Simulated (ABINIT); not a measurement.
Crystal: GaAs.

```
CELL_PARAMETERS angstrom
2.67506 0.00000 0.00000
0.00000 5.26948 0.00000
0.00000 0.00000 2.82210
ATOMIC_POSITIONS crystal
As 0.00000 0.00000 0.00061
Ga 0.00000 0.50000 0.64939
```

Measurements of this composition are mostly on another form, of space group No. 216.

| Quantity | Value |
| --- | --- |
| Program | ABINIT 10.8.3 (patched build) |
| Task | relaxation of cell and atoms |
| Functional | LDA |
| Potentials or basis | JTH PAW LDA v2.0 |
| Cutoff | 463 eV |
| k mesh | 10 × 5 × 9 |
| Occupations | fermi-dirac, width 0.05 eV |
| Spin | no spin polarisation |

At the start: pressure -5.2 GPa; volume 19.89 Å³/atom.

**Question.** How do energy, volume and symmetry change on relaxing?

**Answer.** Over 19 steps the energy falls by 50.0 meV/atom and the volume is 18.65 Å³/atom (-6.3 %); space group Pmmm (No. 47, to 0.05 Å).

The path:
| step | energy change (eV) | largest force (eV/Å) | pressure (GPa) | volume (Å³) |
| --- | --- | --- | --- | --- |
| 1 | 0.0000 | 0.0981 | -5.20 | 39.78 |
| 2 | -0.0198 | 0.0917 | -4.33 | 39.15 |
| 3 | -0.0569 | 0.0542 | 0.63 | 36.38 |
| 4 | -0.0575 | 0.0591 | -0.04 | 36.70 |
| 5 | -0.0576 | 0.0592 | -0.01 | 36.69 |
| 6 | -0.0607 | 0.0695 | 0.76 | 36.42 |
| 7 | -0.0618 | 0.0700 | 0.65 | 36.50 |
| 8 | -0.0703 | 0.0789 | -0.46 | 37.21 |
| 9 | -0.0835 | 0.0594 | -1.34 | 38.04 |
| 10 | -0.0868 | 0.0559 | -0.87 | 37.79 |
| 11 | -0.0939 | 0.0185 | 0.46 | 37.15 |
| 12 | -0.0959 | 0.0238 | 0.77 | 36.91 |
| 13 | -0.0978 | 0.0154 | 0.24 | 37.17 |
| 14 | -0.0991 | 0.0109 | -0.15 | 37.36 |
| 15 | -0.0995 | 0.0074 | -0.31 | 37.44 |
| 16 | -0.0999 | 0.0020 | -0.12 | 37.34 |
| 17 | -0.1000 | 0.0016 | -0.01 | 37.30 |
| 18 | -0.1000 | 0.0001 | 0.01 | 37.29 |
| 19 | -0.1000 | 0.0004 | 0.00 | 37.29 |

Final structure:
```yaml
crystal:
  lattice:
    - [2.59752, 0.00000, 0.00000]
    - [0.00000, 5.30599, 0.00000]
    - [0.00000, 0.00000, 2.70587]
  atoms:
    - { symbol: As, position: [0.00000, 0.00000, 0.82632] }
    - { symbol: Ga, position: [0.00000, 0.50000, 0.82368] }
```

The LDA cell relaxation behind this (2 atoms in its input) took 15 min of wall time on one thread of AMD EPYC 7R43 (Zen 3). The command was `abinit run.abi > log 2>&1`. The host was shared with other jobs.
